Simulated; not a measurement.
A sound run on CrAgO2 (R-3m), volume scaled by 0.76, start moments a quarter as large (DFT, PBE, PAW with the program's default frozen-core files, scalar-relativistic):

```yaml
crystal:
  lattice:
    - [1.3620264367, 0.7863663299, 5.6306218521]
    - [-1.3620264367, 0.7863663299, 5.6306218521]
    - [0.0, -1.5727326597, 5.6306218521]
  atoms:
    - { symbol: Cr, position: [0.5, 0.5, 0.5], spin: 0.75 }
    - { symbol: Ag, position: [0.0, 0.0, 0.0] }
    - { symbol: O, position: [0.1119, 0.1119, 0.1119] }
    - { symbol: O, position: [0.8881, 0.8881, 0.8881] }
magnetization:
  spin_polarized: true
kpoints:
  mp_grid: { grid: [11, 11, 11] }
scf:
  occupations: { method: fermi_dirac, width: 0.03 }
hamiltonian:
  xc: pbe
  pseudopotentials: { kind: paw }
output:
  forces: true
  stress: true
  eigenvalues: true
```

It converged in 14 iterations. Site moments (μB): Cr1 2.13, Ag2 0.03, O3 0.07, O4 0.07. Cell moment 2.98 μB. Pressure 95.19 GPa.

The input is then changed, output keys apart:

```diff
-  mp_grid: { grid: [11, 11, 11] }
+  mp_grid: { grid: [1, 1, 1] }
+  max_iter: 60
```

Task: How does the run end?

Result: Self-consistency was reached. Free energy -12102.1694 eV against -12100.6850 eV, cell moment 3.00 μB, pressure 77.27 GPa. These settings were drawn wide on purpose, so the numbers show their effect and aren't offered as converged values. The fault put in on purpose is one k-point for a small cell; the log may name another complaint first.
```
basis.fft_grid_basis auto: the FFT boxes are laid along the combinations [[1, 0, -1], [0, 1, -1], [0, 0, 1]] of the cell's own vectors, 2.724, 2.724 and 5.846 Å long. The dense box has 20×20×40 points. Along the cell's own vectors, as sized, it would have 40×40×40, 4.00 times as many. Of the 12 symmetry operations that the crystal satisfies within crystal.symmetry.tolerance (time reversal apart; o …
Engine: dft
Pseudopotentials: kind: paw
Pseudopotential: Cr, paw, valence charge 14, recommended cutoff 420 eV (normal), Cr.paw
Pseudopotential: Ag, paw, valence charge 19, recommended cutoff 420 eV (normal), Ag.paw
Pseudopotential: O, paw, valence charge 6, recommended cutoff 420 eV (normal), O.paw
Functional definition: PBE
  parameter kappa = 0.804
  parameter beta = 0.06672455060314922
  exchange = pbe_x(kappa = kappa, mu = beta*pi^2/3)
  correlation = pbe_c(beta = beta)
Crystal: 4 atoms, lattice volume = 36.184 Å³
Basis set: ecut = 420 eV, 721 PW (Γ), FFT grids on a1−a3, a2−a3, a3, exchange–correlation on 40×40×80 points (8 copies of the dense FFT grid, shifted against one another)
Bands: 28, of which v1, the nominal top of the filled ones, is band 23 counted from 1 (22 counted from 0)
Symmetry: 12 space group operations
Space group: R-3m (ITA 166), of the structure as read, at distance tolerance 3.3e-5 Å
Magnetic group: BNS 166.97 (UNI 1327), of the structure as read, at distance tolerance 3.3e-5 Å
k-points: 1
Non-local potential: Cr, projectors of the file, l = 0: 3, l = 1: 2, l = 2: 3, l = 3: 1
Non-local potential: Ag, projectors of the file, l = 0: 3, l = 1: 2, l = 2: 2, l = 3: 1
Non-local potential: O, projectors of the file, l = 0: 2, l = 1: 2, l = 2: 1
[...]
  E_paw        = -5422.941105  (= ΣΔE_a)
  E_vpaw       = -736.794359  (= ΣTr[D̂ρ^β])
  E_aug_tail   = 0.005711  (compensation charges beyond the density's cutoff)
  E_ewald      = -5543.913865
  E_smearing   = -0.000000  (= −TS)
  E_closure    = -0.000000  (closes the sum)
  Σ components = -12102.169378   (vs F -12102.169378, Δ=0.00e0)
--- Forces (eV/Å), atoms counted from 1 ---
  atom   1  Cr    -0.00000000     0.00000000    -0.00000000
  atom   2  Ag     0.00000000     0.00000000     0.00000000
  atom   3  O      0.00000000     0.00000000     2.91646066
  atom   4  O      0.00000000    -0.00000000    -2.91646066
  max |Σ_I F_I| component: 9.13e-24 eV/Å
--- Stress (GPa, compression-positive) ---
      100.990940      -0.000000       0.000000
       -0.000000     100.990940      -0.000000
        0.000000      -0.000000      29.830686
  P = ⅓ Tr σ = 77.2709 GPa (772.709 kbar)
--- Band table (eV) ---
  k-point 0 ↑: bands = ["-73.0388", "-54.0457", "-37.0955", "-36.1243", "-36.1243", "-25.6431", "-25.2475", "-25.2475", "-3.5346", "-1.2092", "8.1984", "11.2061", "11.2061", "12.1477", "13.9956", "14.6291", "14.6291", "15.3230", "15.3230", "15.4877", "15.4877", "17.3689", "17.3689", "18.1532", "21.9259", "23.1238", "23.1238", "25.0329"]
  k-point 0 ↓: bands = ["-72.9734", "-51.2279", "-37.0077", "-36.0642", "-36.0642", "-22.7145", "-22.7145", "-22.4028", "-3.4178", "-1.1504", "8.5526", "11.6359", "11.6359", "12.3552", "13.9654", "14.7029", "14.7029", "15.3165", "15.3165", "15.6785", "15.6785", "20.1289", "20.6703", "20.6703", "22.7701", "24.2063", "24.2063", "25.3016"]
```

Of two timed runs behind this (inputs of 4 atoms), the shorter took 0.74 s of wall time and the longer 15 s, on 2 threads of Arm Neoverse V1. Launch command: `dft run input.yaml --threads 2 --pin off --max-ram 6144MiB --backend cpu --events-out ev --progress --plain --runs-dir out`. The hosts were shared with other jobs. The program was a development build.
